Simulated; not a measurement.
## Two states of Fe₂PO₅

```
Fe P O
1.0
    -2.70701    2.70701    6.31957
     2.70701   -2.70701    6.31957
     2.70701    2.70701   -6.31957
Fe P O
4 2 10
Direct
  0.50000 0.50000 0.00000
  0.50000 0.00000 0.00000
  0.00000 0.50000 0.50000
  0.50000 0.50000 0.50000
  0.87500 0.12500 0.75000
  0.12500 0.87500 0.25000
  0.30250 0.80750 0.49500
  0.80750 0.81250 0.50500
  0.81250 0.80750 0.00500
  0.80750 0.30250 0.99500
  0.69750 0.19250 0.50500
  0.19250 0.69750 0.00500
  0.18750 0.19250 0.99500
  0.19250 0.18750 0.49500
  0.62500 0.37500 0.25000
  0.37500 0.62500 0.75000
```

Single point with PBE. Cutoff 420 eV, PAW datasets, 5×5×5 Γ-centred k mesh, fermi-dirac filling (width 0.1 eV).

State A: Fe1 up, Fe2 up, Fe3 up, Fe4 down (collinear spin). State B: Fe1 up, Fe2 down, Fe3 up, Fe4 down (collinear spin).

**Question.** Compare the two self-consistent states.

**Answer.** State B is lower by 33.1 meV an atom at zero smearing; in free energy at this smearing B lies -29.8 meV an atom from A.

```json
{"state": "A", "free energy (meV/atom)": "29.8", "largest moment in a small sphere (μB)": "3.58", "net moment (μB/cell)": "8.76", "gap on mesh (eV)": "metal", "pressure (GPa)": "-2.8", "largest force (eV/Å)": "1.43"}
{"state": "B", "free energy (meV/atom)": "0.0", "largest moment in a small sphere (μB)": "3.56", "net moment (μB/cell)": "0.00", "gap on mesh (eV)": "0.20", "pressure (GPa)": "-3.6", "largest force (eV/Å)": "1.38"}
```

Origin: a database entry at a rescaled volume. Caveats: semilocal functionals often miss the gap of such magnets; the k mesh is coarse if the cell is a metal; the gap is not wide against the smearing.

Of two timed runs behind this (inputs of 16 atoms), the shorter needed 5.3 min of wall time and the longer 5.7 min, on 2 threads (processor not recorded). The program was a development build.
